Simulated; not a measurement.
# Cu3Sn (Fm-3m): notebook

The runs below take Cu3Sn through single point, with RPBE, PBE.

All numbers are computed with an electronic-structure code; they aren't measurements. Logs are shortened: lines on timing, memory, paths and dates and some standing lists are left out, and cuts for length are marked.

## (1) Starting point

Symmetry: Fm-3m, No. 225, cubic system. The conventional cell has a = 6.166 Å, b = 6.166 Å, c = 6.166 Å, α = 90.00°, β = 90.00°, γ = 90.00°. Sn (site symmetry m-3m) has 8 Cu at 2.67 Å as nearest neighbours. Cu (site symmetry -43m) is surrounded by 4 Sn at 2.67 Å and 4 Cu at 2.67 Å. Cu (site symmetry m-3m) is surrounded by 8 Cu at 2.67 Å.

The cell comes from a database or a generator and needn't be the stable form of this composition.

## (2) Single point, RPBE

Contents of input.yaml:

```yaml
crystal:
  lattice:
    - [0.0, 3.083025, 3.083025]
    - [3.083025, 0.0, 3.083025]
    - [3.083025, 3.083025, 0.0]
  atoms:
    - { symbol: Sn, position: [0.0, 0.0, 0.0] }
    - { symbol: Cu, position: [0.25, 0.25, 0.25] }
    - { symbol: Cu, position: [0.75, 0.75, 0.75] }
    - { symbol: Cu, position: [0.5, 0.5, 0.5] }
hamiltonian:
  xc: rpbe
  pseudopotentials: { kind: paw }
kpoints:
  mp_grid: { grid: [8, 8, 8] }
scf:
  occupations: { method: gaussian, width: 0.05 }
output:
  forces: true
  stress: true
  eigenvalues: true
```

Potentials or basis: built-in PAW.

Command:

```
$ dft run input.yaml --threads 2 --pin off --max-ram 5632MiB --backend cpu --events-out ev --progress --plain --runs-dir out
```

What it wrote:

```text
Warning: RAYON_NUM_THREADS=2 ignored (pool sized by the plan → 2); use --threads N
Engine: dft, aarch64-unknown-linux-gnu
Pseudopotentials: kind: paw
Pseudopotential: Sn, paw, valence charge 14, recommended cutoff 420 eV (normal), Sn.paw
Pseudopotential: Cu, paw, valence charge 19, recommended cutoff 420 eV (normal), Cu.paw
Functional definition: RPBE
  parameter kappa = 0.804
  parameter beta = 0.06672455060314922
  exchange = rpbe_x(kappa = kappa, mu = beta*pi^2/3)
  correlation = pbe_c(beta = beta)
Crystal: 4 atoms, lattice volume = 58.609 Å³
Basis set: ecut = 420 eV, 1139 PW (Γ), exchange–correlation on 60×60×60 points (8 copies of the dense FFT grid, shifted against one another)
Bands: 43, of which v1, the nominal top of the filled ones, is band 36 counted from 1 (35 counted from 0)
Symmetry: 48 space group operations
Space group: Fm-3m (ITA 225), of the structure as read, at distance tolerance 3.9e-5 Å
k-points: 29 of 512
Non-local potential: Sn, projectors of the file, l = 0: 2, l = 1: 2, l = 2: 2, l = 3: 2
Non-local potential: Cu, projectors of the file, l = 0: 3, l = 1: 2, l = 2: 3, l = 3: 1
PAW form: soft (Blöchl's): semilocal exchange-correlation on the pseudo side does not see the compensation charge
PAW frozen core: Sn, regenerated for the run's functional, and the local potential with it (the file was generated under x = pbe(κ = 0.804, μ = 0.2195149727645171), c = pbe(β = 0.06672455060314922))
PAW frozen core: Cu, regenerated for the run's functional, and the local potential with it (the file was generated under x = pbe(κ = 0.804, μ = 0.2195149727645171), c = pbe(β = 0.06672455060314922))
PAW one-centre angular grid: Sn, 590 points (default); XC on 64 Gauss nodes
PAW one-centre angular grid: Cu, 590 points (default); XC on 64 Gauss nodes
Initial density: superposition of atomic densities (neutral atoms: chi_scale 0, normalization atom), corrected by the library's trained network
Initial wavefunctions: pseudopotential atomic-orbital guess
Functional: x = rpbe, c = pbe(β = 0.06672455060314922)
SCF iter   1: F=—  HF=-25923.577444 eV  |F-HF|=—  |Δ(HF+E_count)|=         —  Δρ=8.56e-3  dr2=2.31e-2  ethr=1.77e-3  ⟨swp⟩=6.4  Hψ=4574  notcnv=0  defer=2
preconditioner: auto → Kerker (q_TF=auto, 2.817 Å⁻¹)  [metal: Δε(μ)=0.040 eV  Ē_g=12.918 eV  σ=0.050 eV  W_gap=0.43  n_scr=14 (ndim 8)  ℏωp=33.3 eV  f_vac=0.000  D(μ)=2.03/eV (n_scr^D=14)]
SCF iter   2: F=—  HF=-25923.572494 eV  |F-HF|=—  |Δ(HF+E_count)|=   4.95e-3  Δρ=9.11e-4  dr2=3.03e-4  ethr=3.25e-5  ⟨swp⟩=2.0  Hψ=2110  notcnv=0  defer=70
SCF iter   3: F=—  HF=-25923.572329 eV  |F-HF|=—  |Δ(HF+E_count)|=   1.64e-4  Δρ=1.09e-3  dr2=5.32e-4  ethr=4.27e-7  ⟨swp⟩=2.0  Hψ=2034  notcnv=0  defer=70
SCF iter   4: F=—  HF=-25923.572213 eV  |F-HF|=—  |Δ(HF+E_count)|=   1.16e-4  Δρ=1.42e-4  dr2=2.06e-5  ethr=4.27e-7  ⟨swp⟩=2.0  Hψ=1638  notcnv=0  defer=70
SCF iter   5: F=—  HF=-25923.572211 eV  |F-HF|=—  |Δ(HF+E_count)|=   2.30e-6  Δρ=8.10e-5  dr2=5.74e-6  ethr=2.90e-8  ⟨swp⟩=2.0  Hψ=1627  notcnv=0  defer=70
SCF iter   6: F=—  HF=-25923.572211 eV  |F-HF|=—  |Δ(HF+E_count)|=   2.06e-7  Δρ=5.83e-5  dr2=1.66e-6  ethr=8.08e-9  ⟨swp⟩=2.0  Hψ=1711  notcnv=0  defer=70
SCF iter   7: F=—  HF=-25923.572210 eV  |F-HF|=—  |Δ(HF+E_count)|=   4.06e-7  Δρ=2.34e-5  dr2=3.32e-7  ethr=2.34e-9  ⟨swp⟩=2.0  Hψ=1665  notcnv=0  defer=70
SCF iter   8: F=-25923.572210 eV  HF=-25923.572210 eV  |F-HF|=7.39e-9  |Δ(HF+E_count)|=   4.56e-8  Δρ=3.72e-6  dr2=1.17e-8  ethr=1.41e-10  ⟨swp⟩=8.3  Hψ=5233  notcnv=0
SCF 1 converged in 8 iterations: F = -25923.572210 eV  dr2 = 1.17e-8
SCF converged after 8 iterations
Free energy (F): -25923.572210 eV
Harris-Foulkes:  -25923.572210 eV  (|F-HF|=7.39e-9)
Internal energy: -25923.569645 eV  (E = F + TS)
E sigma→0 (E₀):  -25923.570928 eV
Entropy (-TS):   -0.002566 eV (-0.641 meV/atom)
Fermi energy:    15.959466 eV
--- Per-component energies (eV) ---
  E_band       = -1170.589159
  E_kinetic    = 1086.754465
  E_local      = -13876.925407  (includes V_loc(G=0)·N_el)
  E_nonlocal   = 1148.405743
  E_hartree    = 6323.166060
  E_xc         = -649.761591
  E_vxc        = -439.262711  (∫ρ·V_xc dr)
  E_paw        = -9163.847574  (= ΣΔE_a)
  E_vpaw       = -1735.892453  (= ΣTr[D̂ρ^β])
  E_aug_tail   = 0.000816  (compensation charges beyond the density's cutoff)
  E_ewald      = -10791.261650
  E_core_change = -0.100506  (= ΣΔE_core)
  E_smearing   = -0.002566  (= −TS)
  E_closure    = -0.000000  (closes the sum)
  Σ components = -25923.572210   (vs F -25923.572210, Δ=0.00e0)
--- Forces (eV/Å), atoms counted from 1 ---
  atom   1  Sn    -0.00000000     0.00000000     0.00000000
  atom   2  Cu     0.00000000     0.00000000    -0.00000000
  atom   3  Cu    -0.00000000    -0.00000000    -0.00000000
  atom   4  Cu     0.00000000    -0.00000000    -0.00000000
  max |Σ_I F_I| component: 4.63e-18 eV/Å
--- Stress (GPa, compression-positive) ---
        3.867442       0.000000       0.000000
        0.000000       3.867442       0.000000
        0.000000       0.000000       3.867442
  P = ⅓ Tr σ = 3.8674 GPa (38.674 kbar)
--- Band table (eV; the first three rows and the last of 29) ---
  k-point 0: bands = ["-97.3860", "-97.3852", "-96.9542", "-54.6901", "-54.6901", "-54.6901", "-54.6860", "-54.6860", "-54.6860", "-54.2611", "-54.2611", "-54.2611", "-5.8600", "-5.8600", "-5.8600", "-5.8137", "-5.8137", "4.6431", "11.3671", "11.3671", "11.3671", "11.6716", "11.6716", "12.3768", "12.3768", "12.3768", "13.1362", "13.1362", "13.1362", "13.1637", "13.1637", "13.3880", "13.3880", "17.3642", "18.1282", "18.1282", "18.1282", "19.2614", "19.2614", "19.2614", "19.9653", "21.0280", "21.0280"]
  k-point 1: bands = ["-97.3860", "-97.3853", "-96.9543", "-54.6901", "-54.6900", "-54.6900", "-54.6862", "-54.6862", "-54.6861", "-54.2611", "-54.2610", "-54.2610", "-5.8600", "-5.8588", "-5.8588", "-5.8133", "-5.8133", "4.8267", "11.1956", "11.3536", "11.3536", "11.7514", "11.7514", "12.3555", "12.3555", "12.3769", "12.9534", "13.0022", "13.0022", "13.2510", "13.2510", "13.3756", "13.3756", "16.1178", "17.7361", "17.7361", "17.8406", "19.6118", "19.6118", "19.6353", "20.4850", "20.9536", "20.9536"]
  k-point 2: bands = ["-97.3859", "-97.3854", "-96.9543", "-54.6897", "-54.6896", "-54.6896", "-54.6866", "-54.6866", "-54.6864", "-54.2611", "-54.2610", "-54.2610", "-5.8599", "-5.8559", "-5.8559", "-5.8123", "-5.8123", "5.3628", "10.5784", "11.3593", "11.3593", "11.9127", "11.9127", "12.2325", "12.3079", "12.3079", "12.6666", "12.8243", "12.8243", "13.2820", "13.2820", "13.3699", "13.3699", "14.6833", "17.3195", "17.3195", "17.4938", "19.1751", "19.1751", "19.8462", "21.1914", "21.9637", "21.9637"]
  k-point 28: bands = ["-97.3856", "-97.3856", "-96.9543", "-54.6914", "-54.6907", "-54.6882", "-54.6882", "-54.6851", "-54.6851", "-54.2611", "-54.2611", "-54.2608", "-5.8570", "-5.8570", "-5.8427", "-5.8173", "-5.8070", "7.5409", "10.1219", "10.1219", "10.8800", "11.8914", "12.1577", "12.1577", "12.2269", "12.4096", "12.4096", "12.7298", "12.7477", "13.2967", "13.2967", "13.3287", "13.3950", "13.5281", "13.5281", "13.5484", "19.6660", "19.8155", "20.3758", "20.3758", "26.0859", "26.0859", "26.7731"]
```

Wall time 2.8 s (2 threads of Arm Neoverse V1, shared host); peak memory 0.37 GiB.

What came out:

| Quantity | Value |
| --- | --- |
| Free energy | -25923.5722 eV |
| Pressure | 3.9 GPa |
| Band gap on the k mesh | none (metal or under the smearing width) |

Caveat: the PAW data sets come from PBE, with cores solved anew for the run's functional, which leaves a small shift of forces and pressure.

## (3) Single point, PBE

Changes to input.yaml since step 2:

```diff
@@ -11,3 +11,3 @@
 hamiltonian:
-  xc: rpbe
+  xc: pbe
   pseudopotentials: { kind: paw }
@@ -16,3 +16,3 @@
 scf:
-  occupations: { method: gaussian, width: 0.05 }
+  occupations: { method: gaussian, width: 0.1 }
 output:
@@ -21 +21,5 @@
   eigenvalues: true
+  write_density: true
+  write_potential: true
+  elf: true
+  volumetric_format: npy
```

Potentials or basis: built-in PAW.

Command:

```
$ dft run input.yaml --threads 2 --pin off --max-ram 5632MiB --backend cpu --events-out ev --progress --plain --runs-dir out
```

Run time: 3.2 s. Hardware: 2 threads of Arm Neoverse V1, shared host; peak memory 0.38 GiB.

Results (log left out):

```
Free energy            : -25899.4519 eV
Pressure               : 0.2 GPa
Band gap on the k mesh : none (metal or under the smearing width)
```

Levels at points of the mesh, in eV from the Fermi level:
```csv
k point,band 32,band 33,band 34,band 35,band 36,band 37,band 38,band 39,band 40,band 41
"(0.00, 0.00, 0.00)",-2.58,-2.58,1.33,2.17,2.17,2.17,3.32,3.32,3.32,3.93
"(0.00, 0.00, -0.50)",-2.58,-2.58,-2.42,1.22,1.22,1.24,2.22,2.22,3.45,9.20
"(0.00, -0.50, -0.50)",-2.77,-2.55,-2.52,-2.47,-2.47,0.35,1.13,9.31,9.31,10.20
```
